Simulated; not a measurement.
**What a change of settings does to a run on ZnPt3**

The geometry is COD entry 1522607, unchecked; take it as a test cell.

First run: DFT, PBE, all-electron PAW with datasets made for the crystal, scalar-relativistic.

Command: `dft run input.yaml --threads 1 --pin off --max-ram 3072MiB --backend cpu --events-out ev --progress --plain --runs-dir out` The run took about 22 s on 1 thread of a shared machine.

```yaml
crystal:
  lattice:
    - [3.893, 0.0, 0.0]
    - [0.0, 3.893, 0.0]
    - [0.0, 0.0, 3.893]
  atoms:
    - { symbol: Zn, position: [0.0, 0.0, 0.0] }
    - { symbol: Pt, position: [0.0, 0.5, 0.5] }
    - { symbol: Pt, position: [0.5, 0.0, 0.5] }
    - { symbol: Pt, position: [0.5, 0.5, 0.0] }
kpoints:
  mp_grid: { grid: [9, 9, 9] }
  band_path:
    path:
      - [0.0, 0.0, 0.0]
      - [0.0, 0.5, 0.0]
      - [0.5, 0.5, 0.0]
      - [0.0, 0.0, 0.0]
      - [0.5, 0.5, 0.5]
      - [0.0, 0.5, 0.0]
      - [0.5, 0.5, 0.5]
      - [0.5, 0.5, 0.0]
    npoints: 8
scf:
  occupations: { method: fermi_dirac, width: 0.03 }
hamiltonian:
  xc: pbe
  pseudopotentials: { kind: all_electron, datasets: crystal }
output:
  forces: true
  stress: true
  eigenvalues: true
  efg: { contact_densities: true }
```

Result: converged; pressure 6.18 GPa; no gap on the k mesh; 13 SCF iterations.

No spin–orbit coupling, which matters for the heavy atoms here.

The input is then changed:

```diff
@@ -9,6 +9,7 @@
     - { symbol: Pt, position: [0.5, 0.0, 0.5] }
     - { symbol: Pt, position: [0.5, 0.5, 0.0] }
+  symmetry: { detect: false }
 kpoints:
-  mp_grid: { grid: [9, 9, 9] }
+  mp_grid: { grid: [3, 3, 3] }
   band_path:
     path:
@@ -24,4 +25,5 @@
 scf:
   occupations: { method: fermi_dirac, width: 0.03 }
+  convergence: { dr2_threshold: 1.0e-06 }
 hamiltonian:
   xc: pbe
```

(1) What does the second run give?

Results:

(1) It converged; pressure 6.04 GPa; no gap on the k mesh; 9 SCF iterations.
